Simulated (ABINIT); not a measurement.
Crystal: ScAs.

```xyz
2
Lattice="0.0000 2.7320 2.7320 2.7320 0.0000 2.7320 2.7320 2.7320 0.0000" Properties=species:S:1:pos:R:3 pbc="T T T"
As    2.7320    2.7320    2.7320
Sc    0.0000    0.0000    0.0000
```

Base run:

```yaml
Program: ABINIT 10.8.3 (patched build)
Functional: r2SCAN
Potentials_or_basis: JTH PAW PBE v2.0 sp
Cutoff: 490 eV
k_mesh: 8 × 8 × 8
Occupations: fermi-dirac, width 0.05 eV
Spin: no spin polarisation
```

Its results: band gap on the k mesh none (metal or under the smearing width); pressure 0.6 GPa.

Question: The run is repeated on the same cell with these changes: functional from r2SCAN to SCAN; potentials or basis from JTH PAW PBE v2.0 sp to JTH PAW PBE v2.0; valence electrons from 16 to 26. What comes out?

Answer: Band gap on the k mesh none (metal or under the smearing width); pressure -0.1 GPa.

Caveats: the PAW data sets were made with another functional, which shifts forces and pressure a little; this set keeps more shells in the core, which shifts pressures and gaps (some runs).

Wall times with 2 atoms in the input: r2SCAN band structure, 2.9 min; SCAN band structure, 7 min. They ran on one thread of Arm Neoverse V1. Launch command: `abinit run.abi > log 2>&1`. This isn't a like-for-like benchmark. The hosts were shared with other jobs, which can slow a run.
